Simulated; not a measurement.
InPd3, space group I4/mmm: an equation of state with a fit, run with the program's Python interface.

`inpd3_eos.py`
```python
"""Equation of state of InPd3."""

import dft as az
import numpy as np

VECTORS = np.array([
    [-2.066154, 2.066154, 3.759499],
    [2.066154, -2.066154, 3.759499],
    [2.066154, 2.066154, -3.759499],
])
SITES = [
    ("In", (0.0, 0.0, 0.0)),
    ("Pd", (0.75, 0.25, 0.5)),
    ("Pd", (0.25, 0.75, 0.5)),
    ("Pd", (0.5, 0.5, 0.0)),
]


def build(cell):
    crystal = az.Crystal(lattice=az.Lattice.of(cell))
    for symbol, position in SITES:
        crystal = crystal.atom(symbol, position)
    return crystal

# scale the volume, keep shape and fractions
volumes, energies = [], []
for scale in np.linspace(0.88, 1.12, 7):
    cell = VECTORS * scale ** (1 / 3)
    calculation = (
        build(cell).calculation()
        .functional("lda")
        .pseudopotentials("paw")
        .occupations("Fermi-Dirac")
        .basis(500)
        .kpoints(8, 8, 8)
    )
    data = calculation.run().report
    volumes.append(abs(np.linalg.det(cell)) / len(SITES))
    energies.append(data["free_energy_ev"] / len(SITES))
    print(f"V = {volumes[-1]:8.4f} A^3/atom  F = {energies[-1]:.5f} eV/atom")

# third-order Birch-Murnaghan: a cubic in V^(-2/3)
x = np.array(volumes) ** (-2 / 3)
poly = np.polynomial.Polynomial.fit(x, energies, 3).convert()
roots = poly.deriv().roots()
x0 = min((r.real for r in roots if abs(r.imag) < 1e-9 and poly.deriv(2)(r.real) > 0), key=lambda r: abs(r - x.mean()))
v0 = x0 ** -1.5
b0 = 4 / 9 * poly.deriv(2)(x0) * v0 ** (-7 / 3) * 160.21766
b1 = 4 + 2 / 3 * x0 * poly.deriv(3)(x0) / poly.deriv(2)(x0)
print(f"V0 = {v0:.4f} A^3/atom, B0 = {b0:.1f} GPa, dB/dP = {b1:.2f}")
```

Its results, one of them left out:

| V (Å³/atom) | F less the lowest row shown (meV/atom) |
| --- | --- |
| 14.123 | ? |
| 14.765 | 5.96 |
| 15.407 | 0.00 |
| 16.049 | 23.85 |
| 16.691 | 70.48 |
| 17.333 | 134.41 |
| 17.975 | 211.31 |

What is the missing energy at 14.123 Å³ an atom?

A third-order Birch-Murnaghan fit, E = E0 + (9 V0 B0 / 16) [(t - 1)³ B' + (t - 1)² (6 - 4t)] with t = (V0/V)^(2/3), through the 6 rows shown gives V0 = 15.195 Å³, B0 = 191.6 GPa, B' = 5.36 and E0 = -1.74 meV. At V = 14.123 Å³, t = 1.04994, and the fit extrapolates to 50.98 meV. The run gave 50.76 meV, a miss of 0.22 meV.

Caveats:
- Shape and fractional positions are held along the curve, so the bulk modulus is an upper value where they are free to relax.
- The mesh is modest for a metal, so energies can be off by several to tens of meV an atom and pressures by half a GPa or more; differences at equal mesh fare better.
- The structure comes from a database of computed cells and needn't be a stable or known phase.
- Wall time of the script: 91 s on 1 thread of Arm Neoverse N1, on a shared host, peak memory 0.5 GiB.
